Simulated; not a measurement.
A trial structure of CoSi was built thus: species swapped into a database cell of CdTe (F-43m, No. 216), with Si on the Cd sites and Co on the Te sites. The dimensions are guesses.

```cif
data_structure
_symmetry_space_group_name_H-M 'F-43m'
_symmetry_Int_Tables_number 216
_cell_length_a 4.9855
_cell_length_b 4.9855
_cell_length_c 4.9855
_cell_angle_alpha 90.000
_cell_angle_beta 90.000
_cell_angle_gamma 90.000
_cell_volume 123.92
loop_
_atom_site_label
_atom_site_type_symbol
_atom_site_symmetry_multiplicity
_atom_site_Wyckoff_symbol
_atom_site_fract_x
_atom_site_fract_y
_atom_site_fract_z
_atom_site_occupancy
Co1 Co 4 d 0.25000 0.25000 0.75000 1
Si1 Si 4 a 0.00000 0.00000 0.00000 1
```

Level of theory: DFT PBE, scalar-relativistic, plane waves, PAW. Cutoff 420 eV, Gaussian smearing, Γ-centred meshes. Cell and atoms relax first on a coarse mesh and then on a finer one. In between, the cell is made exact in the group found at 0.06 Å. In metals the finer mesh still leaves noise of several meV/atom or more. The steps can't lower the symmetry of their start. Collinear spin, starting moments Co 3.0 μB; they died out on the coarse mesh, so the last step has no spin.

A guess keeps its type if space group and coordination stay and the shape of the cell changes little (axis ratios within about 15 %, angles within 6°); the volume may change.

**Question.** Will the relaxed cell still be of the starting type?

**Answer.** It keeps its type: symmetry leaves only the cell edge free. The symmetry stays F-43m (No. 216). The end has the zinc blende type. The volume per atom grows by 6.2 %, from 15.5 to 16.5 Å³. The shortest distance goes from 2.16 Å (Co–Si) to 2.20 Å (Co–Si). Counting neighbours within 15 % of an atom's shortest distance, the start has Co 4, Si 4 and the end Co 4, Si 4.

Formation energies are uncorrected and refer to the elements' standard structures at the same level.

**Question.** At what energy does it end?

**Answer.** +0.37 eV/atom. It can't be a ground state, since the elements alone are lower.

The last run used an 18×18×18 mesh for its 2-atom cell and Gaussian smearing of 0.10 eV. Trial moments died out on the coarse mesh, so the last step has no spin; another magnetic start might hold. A structure relaxed within its symmetry needn't be a true minimum. Another cell of CoSi relaxed alike, in P2_13 (a cell as deposited in COD), lies 0.98 eV/atom lower, so this cell isn't the stable form at this level.

Wall-clock times, where recorded: PBE single point (2 atoms), 3.4 s; PBE cell relaxation (3 runs, 2 to 8 atoms), 9.9 s to 2.1 min each. They ran on one thread of Arm Neoverse V1. Launch command: `dft run input.yaml --threads 1 --pin off --max-ram 2560MiB --backend cpu --events-out ev --progress --plain --runs-dir out`. The times give a sense of scale, and aren't a controlled comparison. The hosts were shared, so the times are rough. The program was a development build.
